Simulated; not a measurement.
Clean, relaxed (010) surface of TiAl2, space group Cmmm (No. 65) (top face towards +c; atoms held fixed, by place in the list: 1, 2, 3, 4):

```xyz
8
Lattice="3.9333 0.0000 0.0000 0.0000 4.0077 0.0000 0.0000 0.0000 23.0747" Properties=species:S:1:pos:R:3 pbc="T T T"
Al    1.9666    0.0000    8.5000
Al    0.0000    2.0039    8.5000
Ti    0.0000    0.0000   10.3956
Al    1.9666    2.0039   10.6007
Al    0.0000    2.0039   12.5176
Ti    1.9666    0.0000   12.6848
Al    0.0000    0.0000   14.6349
Al    1.9666    2.0039   14.6392
```

All numbers below come from DFT PBE, scalar-relativistic, plane waves, PAW. Cutoff 420 eV; k points 7×7×1 on the computed 8-atom cell (Γ-centred); Gaussian smearing, width 0.10 eV; no spin polarisation. A dipole correction removes the field between periodic images along c.

OH is adsorbed on the top face, one adsorbate per 15.8 Å², and relaxed from 3 starting sites (fractions of a and b). The adsorption energy is E(slab + adsorbate) − E(slab) − E(free adsorbate, spin-polarised where open-shell). Heights count from the highest slab atom after relaxation. Δφ is the top face's. Δp counts per cell along +c. Bonded neighbours lie within 1.25 times the sum of covalent radii (1.35 for H) and, on that scale, within 12 % of the closest. With the adsorbate the cell is lengthened along c to keep the vacuum.

```json
{"start": "top (Al) at (0.50, 0.50)", "ends at": "(0.79, 0.70), 2 bonded neighbours (Al)", "E_ads (eV)": "-4.28", "height (Å)": "1.41", "shortest contact": "O–Al 1.96 Å", "Δφ (eV)": "-1.55", "Δp (e·Å)": "+0.132", "whole?": "yes"}
{"start": "bridge (Al-Al) at (0.25, 0.75)", "ends at": "(0.21, 0.69), 2 bonded neighbours (Al)", "E_ads (eV)": "-4.28", "height (Å)": "1.41", "shortest contact": "O–Al 1.96 Å", "Δφ (eV)": "-1.56", "Δp (e·Å)": "+0.133", "whole?": "yes"}
{"start": "hollow (over Ti) at (0.50, 0.00)", "ends at": "(0.81, 0.32), 2 bonded neighbours (Al)", "E_ads (eV)": "-4.19", "height (Å)": "1.42", "shortest contact": "O–Al 1.98 Å", "Δφ (eV)": "-1.78", "Δp (e·Å)": "+0.151", "whole?": "yes"}
```

Among the sites tried, the lowest end comes from the bridge (Al-Al) at (0.25, 0.75) start; the top (Al) at (0.50, 0.50) start ended within 0.02 eV of it, though not always at the same place; other sites may lie lower.

Each end is the local minimum or symmetric point that its start leads to. The slab is only 6.1 Å thick, so the energies aren't converged with thickness.

Spin polarisation was left out, and a magnetic state may lie lower.

Wall time of the runs, where recorded: PBE relaxation (5 runs, 2 to 10 atoms), 13 s to 3.9 min each on 1 to 2 threads; PBE cell relaxation (6 atoms), 4.3 min on one thread. They ran on Intel Xeon 6975P-C (Granite Rapids) or Intel Xeon at 2.5 GHz (Skylake/Cascade Lake), where recorded. Launch command of the longest: `dft run input.yaml --threads 1 --pin off --max-ram 2560MiB --backend cpu --events-out ev --progress --plain --runs-dir out`. Each time covers all that its run computed. Some hosts were shared, so the times are rough. The program was a development build.
